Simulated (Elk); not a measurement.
# MoSe2 (P6_3/mmc) in Elk: further runs

Aim: see how the results for MoSe2 move with the level of theory and the settings. Levels: PBEsol, LDA, TB-mBJ. Tasks: band structure.

Program: Elk 11.2.3 (patched build). These are calculated values, not measurements. Logs are shortened: lines on timing, memory, paths and dates and some standing lists are left out, and cuts for length are marked.

### Step 1. The crystal as given

It takes space group P6_3/mmc (No. 194, hexagonal). The conventional cell has a = 3.288 Å, b = 3.288 Å, c = 12.900 Å, α = 90.00°, β = 90.00°, γ = 120.00°. Around Mo (site symmetry -6m2) lie 6 Se at 2.49 Å. Around Se (site symmetry 3m) lie 3 Mo at 2.49 Å.

### Step 2. Band structure, PBEsol

Contents of elk.in:

```
tasks
  0
  21

xctype
  22

rgkmax
  8.0

gmaxvr
  14.0

lmaxapw
  10

lmaxo
  10

nrmtscf
  1.5

nempty
  8

epspot
  1e-06

epsengy
  1e-05

maxscl
  120

stype
  3

swidth
  0.001837466

tforce
  .true.

plot1d
  8 80
  0.0 0.0 0.0
  0.5 0.0 0.0
  0.3333333333 0.3333333333 0.0
  0.0 0.0 0.0
  0.0 0.0 0.5
  0.5 0.0 0.5
  0.3333333333 0.3333333333 0.5
  0.0 0.0 0.5

sppath
  './'

avec
  6.21341949777 0.00000000000 0.00000000000
  -3.10670974888 5.38097912936 0.00000000000
  0.00000000000 0.00000000000 24.37746700767

atoms
  2
  'Mo.in'
  2
  0.6666666667 0.3333333333 0.7500000000   0.000 0.000 0.000
  0.3333333333 0.6666666667 0.2500000000   0.000 0.000 0.000
  'Se.in'
  4
  0.6666666667 0.3333333333 0.3750000000   0.000 0.000 0.000
  0.3333333333 0.6666666667 0.8750000000   0.000 0.000 0.000
  0.6666666667 0.3333333333 0.1250000000   0.000 0.000 0.000
  0.3333333333 0.6666666667 0.6250000000   0.000 0.000 0.000

ngridk
  9 9 2
```

Contents of Mo.in:

```
 'Mo'                                       : spsymb
 'molybdenum'                               : spname
  -42.0000                                  : spzn
   174887.9214                              : spmass
  0.308607E-06    2.2900    48.6428    600    : rminsp, rmt, rmaxsp, nrmt
  15                                        : nstsp
   1   0   1   2.00000  T                   : nsp, lsp, ksp, occsp, spcore
   2   0   1   2.00000  T
   2   1   1   2.00000  T
   2   1   2   4.00000  T
   3   0   1   2.00000  T
   3   1   1   2.00000  T
   3   1   2   4.00000  T
   3   2   2   4.00000  T
   3   2   3   6.00000  T
   4   0   1   2.00000  F
   4   1   1   2.00000  F
   4   1   2   4.00000  F
   4   2   2   3.00000  F
   4   2   3   2.00000  F
   5   0   1   1.00000  F
   1                                        : apword
    0.1500   0  F                           : apwe0, apwdm, apwve
   0                                        : nlx
   6                                        : nlorb
   0   2                                    : lorbl, lorbord
    0.1500   0  F                           : lorbe0, lorbdm, lorbve
    0.1500   1  F
   1   2                                    : lorbl, lorbord
    0.1500   0  F                           : lorbe0, lorbdm, lorbve
    0.1500   1  F
   2   2                                    : lorbl, lorbord
    0.1500   0  F                           : lorbe0, lorbdm, lorbve
    0.1500   1  F
   0   2                                    : lorbl, lorbord
    0.1500   0  F                           : lorbe0, lorbdm, lorbve
   -2.3643   0  T
   1   2                                    : lorbl, lorbord
    0.1500   0  F                           : lorbe0, lorbdm, lorbve
   -1.3863   0  T
   2   2                                    : lorbl, lorbord
    0.1500   0  F                           : lorbe0, lorbdm, lorbve
   -0.1404   0  T
```

Contents of Se.in:

```
 'Se'                                       : spsymb
 'selenium'                                 : spname
  -34.0000                                  : spzn
   143935.2749                              : spmass
  0.342997E-06    2.1100    37.1314    500    : rminsp, rmt, rmaxsp, nrmt
  12                                        : nstsp
   1   0   1   2.00000  T                   : nsp, lsp, ksp, occsp, spcore
   2   0   1   2.00000  T
   2   1   1   2.00000  T
   2   1   2   4.00000  T
   3   0   1   2.00000  T
   3   1   1   2.00000  T
   3   1   2   4.00000  T
   3   2   2   4.00000  F
   3   2   3   6.00000  F
   4   0   1   2.00000  F
   4   1   1   2.00000  F
   4   1   2   2.00000  F
   1                                        : apword
    0.1500   0  F                           : apwe0, apwdm, apwve
   0                                        : nlx
   5                                        : nlorb
   0   2                                    : lorbl, lorbord
    0.1500   0  F                           : lorbe0, lorbdm, lorbve
    0.1500   1  F
   1   2                                    : lorbl, lorbord
    0.1500   0  F                           : lorbe0, lorbdm, lorbve
    0.1500   1  F
   2   2                                    : lorbl, lorbord
    0.1500   0  F                           : lorbe0, lorbdm, lorbve
    0.1500   1  F
   2   2                                    : lorbl, lorbord
    0.1500   0  F                           : lorbe0, lorbdm, lorbve
   -1.9444   0  T
   0   2                                    : lorbl, lorbord
    0.1500   0  F                           : lorbe0, lorbdm, lorbve
   -0.6402   0  T
```

Potentials or basis: APW+lo.

Run with:

```sh
> OMP_NUM_THREADS=8 elk
```

INFO.OUT:

```text
┌─────────────────────────┐
│ Elk code version 11.2.3 │
└─────────────────────────┘

All units are atomic (Hartree, Bohr, etc.)

┌─────────────────────────────────────────────────┐
│ Ground-state run starting from atomic densities │
└─────────────────────────────────────────────────┘

Lattice vectors :
   6.213419498       0.000000000       0.000000000
  -3.106709749       5.380979129       0.000000000
   0.000000000       0.000000000       24.37746701

Reciprocal lattice vectors :
   1.011228247      0.5838329007      -0.000000000
   0.000000000       1.167665801       0.000000000
   0.000000000      -0.000000000      0.2577456183

Unit cell volume      :    815.0430732
Brillouin zone volume :   0.3043400056

Muffin-tin inner radius fraction :   0.1000000000E-01

Nuclei treated as point charges

Species : 1 (Mo)
 parameters loaded from : Mo.in
 name : molybdenum
 nuclear charge    :   -42.00000000
 electronic charge :    42.00000000
 atomic mass :    174887.9214
 muffin-tin radius :    2.290000000
 number of radial points in muffin-tin :    897
 inner part over the whole radius :   0.9875809759E-02
 number on inner part of muffin-tin    :    642
 approximate nuclear radius :   0.8334154960E-04
 number of mesh points to nuclear radius :    333
 atomic positions (lattice), magnetic fields (Cartesian) :
  1 :   0.16666667  0.33333333  0.25000000    0.00000000  0.00000000  0.00000000
  2 :  -0.16666667 -0.33333333 -0.25000000    0.00000000  0.00000000  0.00000000

Species : 2 (Se)
 parameters loaded from : Se.in
 name : selenium
 nuclear charge    :   -34.00000000
 electronic charge :    34.00000000
 atomic mass :    143935.2749
 muffin-tin radius :    2.110000000
 number of radial points in muffin-tin :    749
 inner part over the whole radius :   0.9954148261E-02
 number on inner part of muffin-tin    :    534
 approximate nuclear radius :   0.7785908700E-04
 number of mesh points to nuclear radius :    273
 atomic positions (lattice), magnetic fields (Cartesian) :
  1 :   0.16666667  0.33333333 -0.12500000    0.00000000  0.00000000  0.00000000
  2 :  -0.16666667 -0.33333333  0.37500000    0.00000000  0.00000000  0.00000000
  3 :   0.16666667  0.33333333 -0.37500000    0.00000000  0.00000000  0.00000000
  4 :  -0.16666667 -0.33333333  0.12500000    0.00000000  0.00000000  0.00000000

Total number of atoms per unit cell :    6
Total muffin-tin volume :    258.0030956
 ratio of muffin-tin to unit cell volume :   0.3165514856

Spin treatment :
 spin-unpolarised

Number of Bravais lattice symmetries :   24
Number of crystal symmetries         :   24
Crystal has inversion symmetry
Real symmetric eigensolver will be used

k-point grid :      9     9     2
k-point offset :    0.000000000       0.000000000       0.000000000
k-point set is reduced with full crystal symmetry group
Total number of k-points :       24

Muffin-tin radius times maximum |G+k| :    8.000000000
 using average radius
Maximum |G+k| for APW functions       :    3.686635945
Maximum (1/2)|G+k|²                   :    6.795642294
Maximum |G| for potential and density :    14.00000000
Constant for pseudocharge density :    8
 order of it for each species :   15  15
 order of it for pair densities of each species (exact exchange by exxq0 0: 19) :   14  12
Radial integration step length :    1

G-vector grid sizes :     28    28   112
Number of G-vectors :    37675

Maximum angular momentum used for
 APW functions            :   10
 outer part of muffin-tin :   10
 inner part of muffin-tin :    2

Total nuclear charge    :   -220.0000000
Total core charge       :    128.0000000
Total valence charge    :    92.00000000
Total excess charge     :    0.000000000
[... 64 lines left out ...]
   atom 1                    :    39.04790282     (  0.2843898880E-05)
   atom 2                    :    39.04790282     (  0.2843898880E-05)
  species : 2 (Se)
   atom 1                    :    31.82588012     (  0.4003575500E-03)
   atom 2                    :    31.82588012     (  0.4003575500E-03)
   atom 3                    :    31.82588012     (  0.4003575500E-03)
   atom 4                    :    31.82588012     (  0.4003575500E-03)
 total in muffin-tins        :    205.3993261
 total calculated charge     :    219.9983888
 total charge                :    220.0000000
 error                       :   0.1611176826E-02

┌─────────────────┐
│ Loop number : 2 │
└─────────────────┘

Energies :
 Fermi                       :     0.21103192126185
 sum of occupied eigenvalues :     -10449.815878316
 electron kinetic            :      18327.699481080
 core electron kinetic       :      17309.503318119
 Coulomb                     :     -35551.014694021
 Coulomb potential           :     -28000.688467698
 nuclear-nuclear             :     -1993.9061101213
 electron-nuclear            :     -39154.961998014
 Madelung                    :     -21550.670460172
 xc potential                :     -776.82689169778
 exchange                    :     -575.92680926834
 correlation                 :     -12.649317083238
 electron entropic           :    -0.26602991161433E-06
 total energy                :     -17811.891339558
[... 12 lines left out ...]
 interstitial                :    14.58672755
 muffin-tins (core leakage)
  species : 1 (Mo)
   atom 1                    :    39.06996134     (  0.2835613611E-05)
   atom 2                    :    39.06996134     (  0.2835613611E-05)
  species : 2 (Se)
   atom 1                    :    31.81833744     (  0.4003812904E-03)
   atom 2                    :    31.81833744     (  0.4003812904E-03)
   atom 3                    :    31.81833744     (  0.4003812904E-03)
   atom 4                    :    31.81833744     (  0.4003812904E-03)
 total in muffin-tins        :    205.4132724
 total calculated charge     :    219.9983887
 total charge                :    220.0000000
 error                       :   0.1611294872E-02

RMS change in Kohn-Sham potential (target) :   0.1511258679     (  0.1000000000E-05)
Absolute change in total energy (target)   :   0.6292779458     (  0.1000000000E-04)

[... 14 loops left out; their totals and residuals stand in TOTENERGY.OUT and RMSDVS.OUT ...]

┌──────────────────┐
│ Loop number : 17 │
└──────────────────┘

Energies :
 Fermi                       :     0.32121297524155
 sum of occupied eigenvalues :     -10426.962685980
 electron kinetic            :      18337.484242780
 core electron kinetic       :      17309.930864639
 Coulomb                     :     -35557.761778255
 Coulomb potential           :     -27991.053887671
 nuclear-nuclear             :     -1993.9061101213
 electron-nuclear            :     -39178.526146294
 Madelung                    :     -21562.234834419
 xc potential                :     -773.39304108902
 exchange                    :     -576.44528471777
 correlation                 :     -12.655379757617
 electron entropic           :    -0.28603128184621E-06
 total energy                :     -17809.378200236
[... 12 lines left out ...]
 interstitial                :    14.14491579
 muffin-tins (core leakage)
  species : 1 (Mo)
   atom 1                    :    39.60089672     (  0.2607835974E-05)
   atom 2                    :    39.60089672     (  0.2607835974E-05)
  species : 2 (Se)
   atom 1                    :    31.66332269     (  0.3934916539E-03)
   atom 2                    :    31.66332269     (  0.3934916539E-03)
   atom 3                    :    31.66332269     (  0.3934916539E-03)
   atom 4                    :    31.66332269     (  0.3934916539E-03)
 total in muffin-tins        :    205.8550842
 total calculated charge     :    219.9984156
 total charge                :    220.0000000
 error                       :   0.1584356150E-02

RMS change in Kohn-Sham potential (target) :   0.1138203862E-07 (  0.1000000000E-05)
Absolute change in total energy (target)   :   0.4944242392E-05 (  0.1000000000E-04)

Convergence targets achieved

┌──────────────────┐
│ Loop number : 18 │
└──────────────────┘

Energies :
 Fermi                       :     0.32121297690325
 sum of occupied eigenvalues :     -10426.962685466
 electron kinetic            :      18337.484243125
 core electron kinetic       :      17309.930865078
 Coulomb                     :     -35557.761778254
 Coulomb potential           :     -27991.053888559
 nuclear-nuclear             :     -1993.9061101213
 electron-nuclear            :     -39178.526145368
 Madelung                    :     -21562.234833975
 xc potential                :     -773.39304003217
 exchange                    :     -576.44528469802
 correlation                 :     -12.655379758059
 electron entropic           :    -0.28603139049472E-06
 total energy                :     -17809.378199871
[... 12 lines left out ...]
 interstitial                :    14.14491580
 muffin-tins (core leakage)
  species : 1 (Mo)
   atom 1                    :    39.60089671     (  0.2607836336E-05)
   atom 2                    :    39.60089671     (  0.2607836336E-05)
  species : 2 (Se)
   atom 1                    :    31.66332270     (  0.3934916516E-03)
   atom 2                    :    31.66332270     (  0.3934916516E-03)
   atom 3                    :    31.66332270     (  0.3934916516E-03)
   atom 4                    :    31.66332270     (  0.3934916516E-03)
 total in muffin-tins        :    205.8550842
 total calculated charge     :    219.9984156
 total charge                :    220.0000000
 error                       :   0.1584356142E-02

┌──────────────────────────────┐
│ Self-consistent loop stopped │
└──────────────────────────────┘

Warning : core states of species 2 leak from the muffin-tin :   0.3934916516E-03

Wrote STATE.OUT

Warning : forces can be off the total's slope at a low rgkmax or by a GGA

Forces :
 species :    1 (Mo)
  atom :    1
   Hellmann-Feynman          :    -0.00000000   -0.00000000    0.00000000
   IBS                       :     0.00000000    0.00000000   -0.00000000
   total force               :    -0.00000000    0.00000000    0.00000000
   total magnitude           :     0.00000000
  atom :    2
   Hellmann-Feynman          :     0.00000000    0.00000000   -0.00000000
   IBS                       :    -0.00000000   -0.00000000    0.00000000
   total force               :     0.00000000   -0.00000000   -0.00000000
   total magnitude           :     0.00000000
 species :    2 (Se)
  atom :    1
   Hellmann-Feynman          :     0.00000000    0.00000000    0.81577264
   IBS                       :    -0.00000000   -0.00000000   -0.79890936
   total force               :    -0.00000000    0.00000000    0.01686328
   total magnitude           :     0.01686328
  atom :    2
   Hellmann-Feynman          :    -0.00000000    0.00000000    0.81577264
   IBS                       :     0.00000000   -0.00000000   -0.79890936
   total force               :    -0.00000000    0.00000000    0.01686328
   total magnitude           :     0.01686328
  atom :    3
   Hellmann-Feynman          :    -0.00000000    0.00000000   -0.81577264
   IBS                       :     0.00000000   -0.00000000    0.79890936
   total force               :    -0.00000000    0.00000000   -0.01686328
   total magnitude           :     0.01686328
  atom :    4
   Hellmann-Feynman          :     0.00000000    0.00000000   -0.81577264
   IBS                       :    -0.00000000   -0.00000000    0.79890936
   total force               :    -0.00000000    0.00000000   -0.01686328
   total magnitude           :     0.01686328
```

Run time: 3.2 min. Hardware: 8 threads of Intel Xeon at 2.50GHz (Skylake/Cascade Lake), shared host; peak memory 0.99 GiB.

What came out:

```yaml
Free_energy: -484617.8690 eV
Largest_force: 0.867 eV/Å
Band_gap_on_the_k_mesh: 0.87 eV, indirect (least direct gap 1.38 eV)
Band_gap_along_the_path: 0.81 eV, indirect (least direct gap 1.38 eV)
```

Forces on the atoms (eV/Å):
```
Mo   0.000  0.000  0.000
Mo   0.000  0.000  0.000
Se   0.000  0.000  0.867
Se   0.000  0.000  0.867
Se   0.000  0.000 -0.867
Se   0.000  0.000 -0.867
```

Levels at the corners of the path, in eV from the valence-band top:
```tsv
point	band 42	band 43	band 44	band 45	band 46	band 47	band 48	band 49	band 50	band 51
Γ	-1.84	-1.84	-1.11	-0.87	0.00	2.41	2.41	2.46	2.46	2.70
M	-2.24	-1.41	-1.35	-1.24	-1.21	1.36	1.40	1.72	1.99	2.70
K	-3.68	-2.46	-2.46	-0.68	-0.50	0.87	0.87	1.71	2.67	2.67
Γ	-1.84	-1.84	-1.11	-0.87	0.00	2.41	2.41	2.46	2.46	2.70
A	-1.86	-1.86	-1.86	-0.20	-0.20	2.42	2.42	2.42	2.42	2.79
L	-2.38	-1.31	-1.31	-1.28	-1.28	1.38	1.38	1.87	1.87	3.14
H	-3.35	-2.60	-2.60	-0.61	-0.61	0.87	0.87	2.17	2.17	2.71
A	-1.86	-1.86	-1.86	-0.20	-0.20	2.42	2.42	2.42	2.42	2.79
```

Caveat: the cell's inner coordinates are idealised or old, which leaves forces on the atoms; forces at this basis size can be off by some per cent; some core charge leaks from the spheres. PBEsol gaps usually lie below the measured ones, often by a third to a half.

(Continued in part 2 of 2.)
